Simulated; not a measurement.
Computed with an electronic-structure code, DFT PBE, scalar-relativistic, plane waves, PAW. Settings: cutoff 420 eV, Γ-centred meshes spaced at most about 0.3 Å⁻¹ (2π included), Gaussian smearing. No spin polarisation.

Temperature and zero-point effects are left out.

Question: Order these relaxed structures of RbLuS2 by energy, lowest first, with the energy over the lowest of them.
A.

```
Rb Lu S
1.0
     4.24382    0.00000    0.00000
     0.00000    4.24382    0.00000
     0.00000    0.00000    5.75113
Rb Lu S
1 1 2
Direct
  0.50000 0.50000 0.50000
  0.00000 0.00000 0.00000
  0.00000 0.00000 0.50000
  0.50000 0.50000 0.00000
```

B.

```
Rb Lu S
1.0
     2.00055    1.15502    7.66708
    -2.00055    1.15502    7.66708
     0.00000   -2.31004    7.66708
Rb Lu S
1 1 2
Cartesian
  0.0000 0.0000 0.0000
  0.0000 0.0000 11.5006
  0.0000 0.0000 5.2822
  0.0000 0.0000 17.7190
```

Answer: B (0 meV/atom), A (614 meV/atom). Forms: B layered alpha-NaFeO2 type, R-3m; A P4/mmm. Counting S atoms around Lu and Rb (those within 1.25 times the shortest such distance or 1.15 times the sum of covalent radii): B has Rb 6, Lu 6; A has Rb 6, Lu 6. Origin: A, invented; B, reached from a Materials Project cell.

Cells relaxed within their symmetry can be saddle points. Some types were kept out of the candidates beforehand, so the set may lack a known form.
